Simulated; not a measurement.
input.yaml

```yaml
crystal:
  lattice:
    - [3.5073007292, 0.0, 0.0]
    - [0.0, 3.5073007292, 0.0]
    - [0.0, 0.0, 3.5073007292]
  atoms:
    - { symbol: Li, position: [0.0, 0.0, 0.0] }
    - { symbol: Mg, position: [0.5, 0.5, 0.5] }
basis:
  ecutwfc: 420
kpoints:
  mp_grid: { grid: [12, 12, 12] }
hamiltonian:
  xc: pbe
scf:
  occupations: { method: gaussian, width: 0.1 }
output:
  forces: true
  stress: true
  eigenvalues: true
```

It can be run as
```bash
dft run input.yaml --threads 1 --pin off --backend cpu --events-out ev --progress --plain --runs-dir out  # memory cap (--max-ram) not shown
```

Method: DFT PBE, scalar-relativistic, plane waves, PAW.

Abridged output (final results; tables in files aren't shown):

```
SCF 1 converged in 6 iterations: F = -2128.603056 eV  dr2 = 1.44e-10
SCF converged after 6 iterations
Free energy (F): -2128.603056 eV
Harris-Foulkes:  -2128.603056 eV  (|F-HF|=3.44e-10)
Internal energy: -2128.599259 eV  (E = F + TS)
E sigma→0 (E₀):  -2128.601157 eV
Entropy (-TS):   -0.003797 eV (-1.899 meV/atom)
Fermi energy:    3.346461 eV
--- Per-component energies (eV) ---
  E_band       = -463.848982
  E_kinetic    = 95.675289
  E_local      = -1870.963314  (includes V_loc(G=0)·N_el)
  E_nonlocal   = 62.536544
  E_hartree    = 669.848286
  E_xc         = -38.295083
  E_vxc        = -49.363521  (∫ρ·V_xc dr)
  E_paw        = -313.764434  (= ΣΔE_a)
  E_vpaw       = -41.430071  (= ΣTr[D̂ρ^β])
  E_aug_tail   = 0.000017  (compensation charges beyond the density's cutoff)
  E_ewald      = -733.636563
  E_smearing   = -0.003797  (= −TS)
--- Forces (eV/Å), atoms counted from 1 ---
  atom   1  Li     0.00000000     0.00000000     0.00000000
  atom   2  Mg     0.00000000     0.00000000     0.00000000
--- Stress (GPa, compression-positive) ---
       -1.485070       0.000000       0.000000
        0.000000      -1.485070       0.000000
        0.000000       0.000000      -1.485070
  P = ⅓ Tr σ = -1.4851 GPa (-14.851 kbar)
--- Band table (eV; the first three rows and the last of 84) ---
  k-point 0: bands = ["-72.6534", "-42.8904", "-39.4046", "-39.4046", "-39.4046", "-2.0516", "8.1633", "8.1633", "8.1633", "9.0521", "9.0521"]
  k-point 1: bands = ["-72.6533", "-42.8903", "-39.4049", "-39.4045", "-39.4045", "-1.9765", "6.9783", "8.2400", "8.2400", "9.1332", "10.2475"]
  k-point 2: bands = ["-72.6533", "-42.8901", "-39.4059", "-39.4045", "-39.4045", "-1.7522", "5.5256", "8.4695", "8.4695", "9.3753", "11.6213"]
  k-point 83: bands = ["-72.6527", "-42.8866", "-39.4090", "-39.4090", "-39.4090", "5.6120", "5.6120", "5.6120", "5.7998", "5.7998", "5.7998"]
```

The run converged.

Timing: the PBE single point behind this (2 atoms in its input) took 1.8 s of wall time on one thread (processor not recorded). The program was a development build.
